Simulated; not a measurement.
## AlCr2C: do energies and stresses tell the same story?

These are results of an electronic-structure code, DFT PBE, scalar-relativistic, plane waves, PAW, not measurements.

Cutoff 420 eV; k points 12×12×4 on the computed 8-atom cell (Γ-centred); Gaussian smearing, width 0.10 eV; no spin polarisation.

Relaxed cell: P6_3/mmc, a = 2.842 Å, b = 2.842 Å, c = 12.690 Å, α = 90.00°, β = 90.00°, γ = 120.00°, 8 atoms in the primitive cell. Whether it is the stable form of this composition wasn't checked.

Energies at zero smearing and pressures from the stress tensor, at volumes with shape and atoms relaxed:
```tsv
V (Å³/atom)	E − E(first) (meV/atom)	P (GPa)
10.429	0.00	13.29
10.762	-19.83	6.11
11.094	-25.90	0.00
11.427	-20.29	-5.17
11.760	-4.76	-9.56
```

Question: Check P = −dE/dV between neighbouring volumes, and get the bulk modulus from the pressures alone.

Answer: With 1 eV/Å³ = 160.2 GPa:
```
middle V (Å³/atom)  −ΔE/ΔV (GPa) mean P (GPa)
            10.595         9.545         9.702
            10.928         2.921         3.057
            11.261        -2.698        -2.583
            11.594        -7.475        -7.362
```

The two differ by 0.16 GPa at most. The mean of two end pressures misses the average over a step by about ΔV² P″/12, up to 0.09 GPa here; with that taken off 0.06 GPa remains. The stress is the derivative of the free energy, not of the energy at zero smearing, and with free energies 0.02 GPa remains. Around V = 11.094 Å³/atom, the two neighbours give B = −V ΔP/ΔV = 11.094 × 11.28 / 0.666 = 188.0 GPa, against B0 = 187.1 GPa from the Birch–Murnaghan fit of the energies.

Spin polarisation was left out, and a magnetic state may lie lower.

A ferromagnetic start lost its moments in a first run, so spin was left out; other magnetic orders weren't tried.

Wall times with 8 atoms in the input, where recorded: PBE fixed-volume relaxation (7 runs), 21 to 26 s each; PBE cell relaxation, 39 s; PBE single point, 59 s. They ran on 2 threads of Arm Neoverse V2. Launch command: `dft run input.yaml --threads 2 --pin off --max-ram 5120MiB --backend cpu --events-out ev --progress --plain --runs-dir out`. This isn't a like-for-like benchmark. The hosts were shared, and the program was a development build.
